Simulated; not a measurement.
**What moves the field gradients of Ba₃B₂O₆?**

Cell of run 1: a Materials Project structure (computed, not necessarily an observed phase), atoms as given.

```cif
data_structure
_symmetry_space_group_name_H-M 'P 1'
_symmetry_Int_Tables_number 1
_cell_length_a 5.2746
_cell_length_b 7.1544
_cell_length_c 10.3044
_cell_angle_alpha 90.000
_cell_angle_beta 90.000
_cell_angle_gamma 90.000
_cell_volume 388.85
loop_
_atom_site_label
_atom_site_type_symbol
_atom_site_fract_x
_atom_site_fract_y
_atom_site_fract_z
_atom_site_occupancy
Ba1 Ba 0.50000 0.50000 0.50000 1
Ba2 Ba 0.00000 0.50000 0.81080 1
Ba3 Ba 0.00000 0.50000 0.18920 1
Ba4 Ba 0.50000 0.00000 0.31080 1
Ba5 Ba 0.50000 0.00000 0.68920 1
Ba6 Ba 0.00000 0.00000 0.00000 1
B7 B 0.52849 0.26568 0.00000 1
B8 B 0.02849 0.23432 0.50000 1
B9 B 0.97151 0.76568 0.50000 1
B10 B 0.47151 0.73432 0.00000 1
O11 O 0.27197 0.31013 0.00000 1
O12 O 0.15829 0.26549 0.38257 1
O13 O 0.15829 0.26549 0.61743 1
O14 O 0.65829 0.23451 0.88257 1
O15 O 0.65829 0.23451 0.11743 1
O16 O 0.77197 0.18987 0.50000 1
O17 O 0.22803 0.81013 0.50000 1
O18 O 0.34171 0.76549 0.11743 1
O19 O 0.34171 0.76549 0.88257 1
O20 O 0.84171 0.73451 0.61743 1
O21 O 0.84171 0.73451 0.38257 1
O22 O 0.72803 0.68987 0.00000 1
```

Atom numbers follow the list; atoms alike are taken as one site, whose name carries the number of the first.

All runs are DFT with the program (plane waves and PAW, scalar-relativistic unless spin–orbit coupling is named, Γ-centred meshes, Fermi–Dirac smearing where given) in this cell.

Run 1: PBE, atoms as given; 420 eV, 4×3×3 k-points, smearing 0.02 eV.
Run 2: r2SCAN, atoms as given; 500 eV, 4×3×3 k-points, smearing 0.02 eV.
Run 3: PBE, atoms as given; 350 eV, 4×3×3 k-points, smearing 0.02 eV; this cutoff lies below the one recommended for these PAW files.

```csv
run,Ba1 V_zz (η),Ba2 V_zz (η),O11 V_zz (η),O12 V_zz (η)
1,26.1 (0.83),7.98 (0.81),-5.32 (0.90),-5.74 (0.74)
2,27.1 (0.82),8.25 (0.82),-5.43 (0.91),-5.88 (0.75)
3,?,?,?,?
```

V_zz in 10²¹ V/m²; 4 of the 5 sets of like atoms are followed.

Q: Estimate the row of run 3.

A: Ba1: 26.0 (0.83); Ba2: 7.97 (0.81); O11: -5.24 (0.90); O12: -5.65 (0.73). It lies nearest to run 1, from whose tensors on these sites it differs by 0.10 at most (largest principal value of the difference, on O12). Taken one at a time, the functional (r2SCAN with its higher cutoff) moves the tensors on these sites by up to 1.05 (largest principal value of the change, on Ba1), the cutoff by 0.10 (O12).

Without spin–orbit coupling (the program notes it for Ba) the gradients can shift by some per cent, and by up to a factor of two, as the program warns. In run 2 the atoms aren't at the calculated equilibrium (largest force 0.38 eV/Å).

Time and hardware: 3 timed runs behind this (inputs of 22 atoms) took 35 s to 1.7 min of wall time each, on one thread of Arm Neoverse V1. Launch command: `dft run input.yaml --threads 1 --pin off --max-ram 2560MiB --backend cpu --events-out ev --progress --plain --runs-dir out`. The hosts were shared, and the program was a development build.
